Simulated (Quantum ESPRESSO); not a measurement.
Runs of Quantum ESPRESSO 7.5 on Cr. Symmetry: Cmcm, No. 63, orthorhombic system. Conventional cell: a = 2.294 Å, b = 4.934 Å, c = 4.064 Å, α = 90.00°, β = 90.00°, γ = 90.00°. Cr (site symmetry m2m) is surrounded by 8 Cr at 2.29 to 2.62 Å. This isn't the form of Cr at room conditions, which is bcc.

| task | level | potentials or basis | spin | U | k mesh | hubbard projectors | dos occupations | form of the LDA correlation | mesh quality | gap on the mesh (eV) | pressure (GPa) | moment (μB) | largest force (eV/Å) |
| --- | --- | --- | --- | --- | --- | --- | --- | --- | --- | --- | --- | --- | --- |
| projected density of states | PBEsol+U | GBRV 1.5 PBEsol | collinear, antiferromagnetic start | Cr d U = 5 eV | 6 × 6 × 3 | ortho-atomic | tetrahedra_opt | - | coarse | none | 97.3 | 0.00 | 0.43 |
| projected density of states | PBEsol+U | GBRV 1.5 PBEsol | collinear, antiferromagnetic start | Cr d U = 4 eV | 6 × 6 × 3 | ortho-atomic | tetrahedra_opt | - | coarse | none | 84.8 | 0.00 | 0.46 |
| projected density of states | PBEsol+U | GBRV 1.5 PBEsol | collinear, antiferromagnetic start | Cr d U = 3 eV | 6 × 6 × 3 | ortho-atomic | tetrahedra_opt | - | coarse | none | 25.6 | 0.00 | (a) |
| projected density of states | PBEsol+U | GBRV 1.5 PBEsol | collinear, antiferromagnetic start | Cr d U = 2 eV | 6 × 6 × 3 | ortho-atomic | tetrahedra_opt | - | coarse | none | 11.5 | 0.00 | 0.11 |
| projected density of states | PBEsol+U | GBRV 1.5 PBEsol | collinear, antiferromagnetic start | Cr d U = 8 eV | 6 × 6 × 3 | ortho-atomic | tetrahedra_opt | - | coarse | none | 116.1 | 0.00 | 0.52 |
| projected density of states | PBEsol+U | GBRV 1.5 PBEsol | collinear, antiferromagnetic start | Cr d U = 6 eV | 6 × 6 × 3 | ortho-atomic | tetrahedra_opt | - | coarse | none | 104.5 | 0.00 | 0.46 |

Alike in all rows: cell as given; cutoff (eV) 612; smearing fermi-dirac 0.05 eV.

Problem. Estimate the missing entries.

Solution. (a) 0.25.

Caveats: all runs use coarse meshes; the U is typed as a test and isn't derived for this compound; the pressure on the cell as given is tens of GPa (some runs).

A gap of «none» marks a metal or a gap under the smearing width.

Run times: 6 timed runs behind this (inputs of 2 atoms) took 75 s to 2.3 min of wall time each (median 85 s), on 2 MPI ranks of Intel Xeon at 2.5 GHz (Skylake/Cascade Lake). The hosts were shared with other jobs.
